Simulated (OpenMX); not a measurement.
**TiPbO3 under changes of volume**

One of the cells (12.505 Å³/atom); the others are scaled copies at fixed shape and fractional positions:

```
Pb Ti O
1.0
     3.96905    0.00000    0.00000
     0.00000    3.96905    0.00000
     0.00000    0.00000    3.96905
Pb Ti O
1 1 3
Cartesian
  0.0000 0.0000 0.0000
  1.9845 1.9845 1.9845
  0.0000 1.9845 1.9845
  1.9845 1.9845 0.0000
  1.9845 0.0000 1.9845
```

Measurements of this composition are mostly on another form, of space group No. 99.

```yaml
Program: OpenMX 3.8.5
Functional: LDA
Potentials_or_basis: OpenMX 2013 LDA set, Pb8.0-s3p2d2, Ti7.0-s2p2d1, O6.0-s2p2, fixed grid of 54 × 54 × 54 points
k_mesh: 7 × 7 × 7
Occupations: fermi-dirac, width 0.05 eV
Spin: no spin polarisation
```

```csv
volume (Å³/atom),energy over the lowest point (meV/atom),gap on the mesh (eV)
11.755,3.18,1.40
12.005,0.00,1.42
12.255,?,?
12.505,12.51,1.47
12.755,26.94,1.48
13.005,46.07,1.50
13.255,69.55,1.50
```

**Question.** What does the run at 12.255 Å³/atom give?

**Answer.** Energy over the lowest point 3.33 meV/atom; gap on the mesh 1.45 eV.

Worked out: A Birch-Murnaghan fit of order 3 (a polynomial in V^(-2/3)) to the other rows has its minimum at 12.00 Å³/atom with B0 = V·E''(V) = 200 GPa and B' = 4.0. It gives 3.34 meV/atom at 12.255 Å³/atom, against the run's 3.33. A parabola through the other rows of the gap, of slope 1.04 eV per unit of ln V there, gives 1.45 eV, against the run's 1.45.

Energies are extrapolated to zero smearing.

Caveats: the basis has few d functions beyond the semicore shells, which can make volumes several per cent too large; the transition metal has a single d function, too few for pressures, volumes and moments; spin-orbit coupling is left out, which as a rule narrows the gap of such compounds by several tenths of an eV; an odd mesh through Γ misses points on the zone boundary, where band edges often lie; the basis of atomic orbitals isn't converged, which shifts pressures, moduli and gaps.

Timing: 7 timed runs behind this (LDA single point; inputs of 5 atoms) took 2.2 to 2.5 min of wall time each (median 2.3 min), on one thread of Arm Neoverse V2. Launch command: `openmx TiPbO3.dat -nt 1 > TiPbO3.std`. The hosts were shared with other jobs.
